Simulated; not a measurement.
**GaP: vacancy migration on the P sublattice**

These are results of an electronic-structure code, DFT PBE, scalar-relativistic, plane waves, PAW, not measurements. Cutoff 420 eV, Γ-centred 4×4×4 k-points, Gaussian smearing of 0.05 eV. No spin polarisation.

The perfect supercell:

```yaml
crystal:
  lattice:
    - [1.94055, -3.36113, 6.39383]
    - [1.94055, -3.36113, -6.39383]
    - [3.88110, 6.72226, 0.00000]
  atoms:
    - { symbol: Ga, position: [0.91664, 0.41669, 0.33333] }
    - { symbol: Ga, position: [0.41664, 0.91669, 0.33333] }
    - { symbol: Ga, position: [0.91664, 0.41669, 0.83333] }
    - { symbol: Ga, position: [0.41664, 0.91669, 0.83333] }
    - { symbol: Ga, position: [0.83331, 0.83336, 0.16667] }
    - { symbol: Ga, position: [0.33331, 0.33336, 0.16667] }
    - { symbol: Ga, position: [0.83331, 0.83336, 0.66667] }
    - { symbol: Ga, position: [0.33331, 0.33336, 0.66667] }
    - { symbol: P, position: [0.10369, 0.22964, 0.33333] }
    - { symbol: P, position: [0.60369, 0.72964, 0.33333] }
    - { symbol: P, position: [0.10369, 0.22964, 0.83333] }
    - { symbol: P, position: [0.60369, 0.72964, 0.83333] }
    - { symbol: P, position: [0.52036, 0.14631, 0.16667] }
    - { symbol: P, position: [0.02036, 0.64631, 0.16667] }
    - { symbol: P, position: [0.52036, 0.14631, 0.66667] }
    - { symbol: P, position: [0.02036, 0.64631, 0.66667] }
```

Atom 9 (P) is removed, leaving a vacancy without charge, and atom 10 jumps 3.88 Å into it. The vacancy and the half-way point are each relaxed at fixed cell, keeping their symmetry. The supercell is small, and one in 8 of its P atoms is missing. It repeats after two jumps, so the jumping atom has a vacancy on both sides, which can shift the barrier from that beside a lone vacancy. The vacancy cell reads metallic on the mesh, and any unpaired electron is treated without spin.

**Question.** How high does the half-way point lie?

**Answer.** 1.78 eV above the relaxed vacancy, with the jumping atom 0.59 Å off the straight line. This is the barrier if that point is a first-order saddle, which wasn't checked.

Cost: 2 runs of about 20 core-minutes in all, on Arm Neoverse V2 (shared hosts).